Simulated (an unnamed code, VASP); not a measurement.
# One calculation of NbH, two programs

Contents of INCAR:

```
  PREC = Accurate
  ENCUT = 520
  EDIFF = 1E-6
  ISMEAR = 0
  SIGMA = 0.1
  LREAL = False
  LASPH = True
  NELM = 100
  ALGO = Fast
  ISIF = 2
  LWAVE = False
  LCHARG = False
  GGA = PE
  NBANDS = 14
```

File KPOINTS:

```
Automatic mesh
0
Gamma
  6 6 6
```

Contents of POSCAR:

```
NbH
1.0
    0.0000000000      2.2799909903      2.2799909903
    2.2799909903      0.0000000000      2.2799909903
    2.2799909903      2.2799909903      0.0000000000
Nb H
1 1
Direct
    0.0000000000      0.0000000000      0.0000000000
    0.2500000000      0.2500000000      0.2500000000
```

Input for the unnamed code:

```yaml
crystal:
  lattice:
    - [0.0, 2.2799909903, 2.2799909903]
    - [2.2799909903, 0.0, 2.2799909903]
    - [2.2799909903, 2.2799909903, 0.0]
  atoms:
    - { symbol: Nb, position: [0.0, 0.0, 0.0] }
    - { symbol: H, position: [0.25, 0.25, 0.25] }
basis:
  ecutwfc: 420
kpoints:
  mp_grid: { grid: [6, 6, 6] }
hamiltonian:
  xc: pbe
scf:
  occupations: { method: gaussian, width: 0.1 }
output:
  forces: true
  stress: true
  eigenvalues: true
```

Alike in both runs: task single point; functional PBE; k mesh 6 × 6 × 6; occupations gaussian, width 0.1 eV; no spin polarisation.

|  | VASP | unnamed code |
| --- | --- | --- |
| version | VASP 6.6.1 | unnamed code |
| potentials or method | VASP PAW PBE potentials, release 64 (Nb_sv, H) | scalar-relativistic, plane waves, PAW |
| plane-wave cutoff (eV) | 520 | 420 |
| valence electrons in the cell | 14 | 14 |

|  | VASP | unnamed code | unnamed code less VASP |
| --- | --- | --- | --- |
| gap on the k mesh at the Fermi level (eV) | none | none | - |
| pressure (GPa) | -11.7 | -11.3 | +0.36 |

A gap of «none» marks a metal or a gap that the smearing closes. The functional is the same, so the differences come from potentials, cutoffs and numerics.

Caveats: the k mesh is coarse (spacing up to 0.40 Å⁻¹), so the values aren't converged.

Run times:

|  | unnamed code | VASP |
| --- | --- | --- |
| wall time | 0.47 s | not given |
| run on | 2 threads | 1 core |
| processor | Arm Neoverse V1 | Intel Xeon Platinum 8259CL (Skylake/Cascade Lake) |
| launch command | `dft run input.yaml --threads 2 --pin off --max-ram 5120MiB --backend cpu --events-out ev --progress --plain --runs-dir out` | `mpirun -np 1 vasp_std > vasp.out` |

Each run was timed once on a host shared with other jobs, which can slow it. A run may also have computed things that aren't shown. The unnamed code was a development build. These times show the scale of the cost.
